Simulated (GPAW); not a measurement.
Here is a GPAW 26.7.0 calculation.

run.py

```python
import numpy as np
from ase.dft.bandgap import bandgap
from ase.io import read, write
from gpaw import GPAW, PW
from gpaw.response.df import DielectricFunction

atoms = read('POSCAR')

calc = GPAW(mode=PW(600),
            xc='PBE',
            kpts={'size': (6, 6, 3), 'gamma': True},
            occupations={'name': 'fermi-dirac', 'width': 0.001},
            nbands=28,
            convergence={'density': 1e-06},
            maxiter=150,
            txt='gpaw.txt')
atoms.calc = calc
energy = atoms.get_potential_energy()
calc.write('gs.gpw')
write('result.traj', atoms)
print(f'Energy: {energy:.6f} eV')
print('Fermi level:', round(calc.get_fermi_level(), 4), 'eV')
print(f'Gap: {bandgap(calc)[0]:.4f} eV, direct: {bandgap(calc, direct=True)[0]:.4f} eV')

for size in [(6, 6, 4)]:
    name = 'x'.join(str(n) for n in size)
    dense = calc.fixed_density(kpts={'size': size, 'gamma': True},
                               nbands=62, convergence={'bands': 56, 'eigenstates': 1e-7},
                               update_fermi_level=True, txt=f'dense-{name}.txt')
    dense.write(f'{name}.gpw', mode='all')
    df = DielectricFunction(f'{name}.gpw', frequencies=np.array([0.0]), hilbert=False, eta=0.001,
                            ecut=80, nbands=56, intraband=False, txt=f'df-{name}.txt')
    for xc in ['RPA']:
        for direction in ['x', 'y', 'z', [0, 1, 1], [1, 0, 1], [1, 1, 0]]:
            e0, e = df.get_macroscopic_dielectric_constant(xc=xc, direction=direction)
            print(f'{name} {xc} {direction}: {e0:.4f} without, {e:.4f} with local fields')
```

Contents of POSCAR:

```
MgTe
1.0
    4.5200000000      0.0000000000      0.0000000000
   -2.2600000000      3.9144348300      0.0000000000
    0.0000000000      0.0000000000      7.5499000000
Te Mg
2 2
Direct
    0.6666666667      0.3333333333      0.8850000000
    0.3333333333      0.6666666667      0.3850000000
    0.6666666667      0.3333333333      0.5000000000
    0.3333333333      0.6666666667      0.0000000000
```

Potentials or basis: GPAW PAW data sets (gpaw-data 1.2.1), pw.

Run with:

```bash
$ OMP_NUM_THREADS=1 python run.py
```

Question: What does it give for the electronic dielectric tensor (diagonal)?

Answer: 4.98, 4.98, 5.05.

Question: Estimate the band gap on the k mesh.

Answer: 2.49 eV, direct.

Electronic dielectric tensor:
```
4.98 0.00 0.00
0.00 4.98 0.00
0.00 0.00 5.05
```

Caveat: the long-wavelength limit can be off by a per cent or two; spin-orbit coupling is left out, which moves the levels of the heavy elements. A k mesh can miss the band edges.

Time and hardware: a run of the GPAW calculation behind this (4 atoms in its input) needed 15 min (wall time) on one thread of Intel Xeon at 2.5 GHz (Skylake/Cascade Lake). The host was shared with other jobs.
